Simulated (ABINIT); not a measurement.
Runs of ABINIT 10.8.3 (patched build) on HgF2. Symmetry: Fm-3m, No. 225, cubic system. Conventional cell: a = 5.540 Å, b = 5.540 Å, c = 5.540 Å, α = 90.00°, β = 90.00°, γ = 90.00°. Hg (site symmetry m-3m) is surrounded by 8 F at 2.40 Å. F (site symmetry -43m) has 4 Hg at 2.40 Å as nearest neighbours. 

```csv
task,level,potentials or basis,cutoff (eV),fine-grid cutoff,gap on the mesh (eV),pressure (GPa),V0 of scaled cells (Å³/atom),B0 (GPa)
equation of state,LDA,JTH PAW LDA v2.0,626,1224.51 eV,-,-,13.55,117
band structure,PBEsol,PseudoDojo NC SR PBEsol v0.4.1 standard,1143,-,(a),-0.4,-,-
band structure,LDA,JTH PAW LDA v2.0,626,1224.51 eV,(b),-4.9,-,-
equation of state,PBEsol,PseudoDojo NC SR PBEsol v0.4.1 standard,1143,-,-,-,14.12,102
```

Alike in all rows: no spin polarisation; cell as given; k mesh 8 × 8 × 8; smearing fermi-dirac 0.05 eV.

**Question.** Fill in the values left out.

**Answer.** (a) 0.80; (b) 0.66.

Caveats: pressures at fixed basis lie under the slope of the energies (some runs); spin-orbit coupling is left out, which moves the levels of the heavy elements (some runs).

A k mesh can miss the band edges, and the runs leave out spin-orbit coupling on Hg.

Not every run made on this cell is shown here.

Wall-clock times with 3 atoms in the input: LDA band structure, 34 s; PBEsol band structure, 62 s; LDA equation of state, 1.8 min; PBEsol equation of state, 2.8 min. They ran on 4 MPI ranks of Arm Neoverse V2 or Intel Xeon Platinum 8488C (Sapphire Rapids). Launch command: `mpirun --bind-to none -np 4 abinit run.abi > log 2>&1`. Each time covers all that its run computed. The hosts were shared with other jobs.
